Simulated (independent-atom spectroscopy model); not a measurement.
X-ray fluorescence of NaYSe₂

Material: NaYSe₂, density 4.395 g/cm³ (from a DFT-relaxed cell). Calculated with the Sherman equation for a thick sample under monochromatic light: primary fluorescence only, ideal detector. Only a fixed set of main lines is modelled (Kα, Kβ; from Sc Lℓ, Lη, Lα, Lβ1-4,6,15, Lγ1-3; from Gd Mα and Mβ, which are rough), and Siegbahn partners within 80 eV are merged at their weighted mean. Lines under 1 keV or 0.3 % are left out.

Input settings:

```yaml
task: "xrf"
elements: ["Na", "Y", "Se"]
counts: [1, 1, 2]
density: 4.395   # g/cm^3
photon_energy: 59.54   # keV
incidence_angle: 45   # deg
take_off_angle: 45   # deg
```

Conditions: 59.54 keV photons, incidence 45°, take-off 45° from the surface.

| energy (keV) | assignment | relative intensity | depth (μm) |
| --- | --- | --- | --- |
| 11.208 | Se Kα1,2 | 100.0 | 41 |
| 12.494 | Se Kβ1,3 | 19.7 | 54 |
| 12.652 | Se Kβ2 | 1.1 | 56 |
| 14.933 | Y Kα1,2 | 54.1 | 22 |
| 16.734 | Y Kβ1,3 | 11.6 | 30 |
| 17.013 | Y Kβ2 | 1.7 | 31 |

The depth is the 1/e sampling depth of each line in this geometry.

No peak is listed for Na: its lines are not excited, lie outside the range or fall under the cut.
